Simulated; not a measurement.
SrZn$_{2}$Sb$_{2}$: strain energy, fitted

SrZn$_{2}$Sb$_{2}$, P-3m1, a = 4.507 Å, c = 7.737 Å. The structure is a COD entry; whether it is the stable form wasn't checked. The program: r2SCAN, PAW, 500 eV, Γ-centred 12×12×6 mesh on 5 atoms, Gaussian smearing 0.10 eV; no spin polarisation. Series: biaxial strain in the a-b plane, c and atoms relaxed; x is the strain in per cent. y is the free energy over the unstrained cell, V0 = 27.221 Å³/atom.

```tsv
x (%)	y (meV/atom)
-6.0	78.73
-4.0	?
-2.0	7.79
0.0	0.00
2.0	6.66
4.0	24.98
6.0	52.10
```

Task: Fit y = c2 x² + c3 x³ to the other rows, turn c2 into a modulus, and predict the missing energy.

Result: Least squares on the rows shown. y = 1.8162 x² − 0.061743 x³. In eV per unit strain² c2 is 18.16; M is the biaxial modulus (E = M V0 ε²): 18.16 × 160.2 / (27.221) = 107 GPa. At x = -4.0 the fit asked for gives 33.01 meV/atom. The run gave 33.24 meV/atom, so the fit is 0.23 meV/atom too low, 0.29 % of the span of the series, against an rms of 0.08 meV/atom on the fitted rows. With a term in x⁴ added, a fit to the same known rows predicts 32.88 meV/atom, further off still.

Cost: 7 runs of about 17 core-minutes in all, on Oxide Virtual Turin-like Processor (Zen 5) (shared hosts).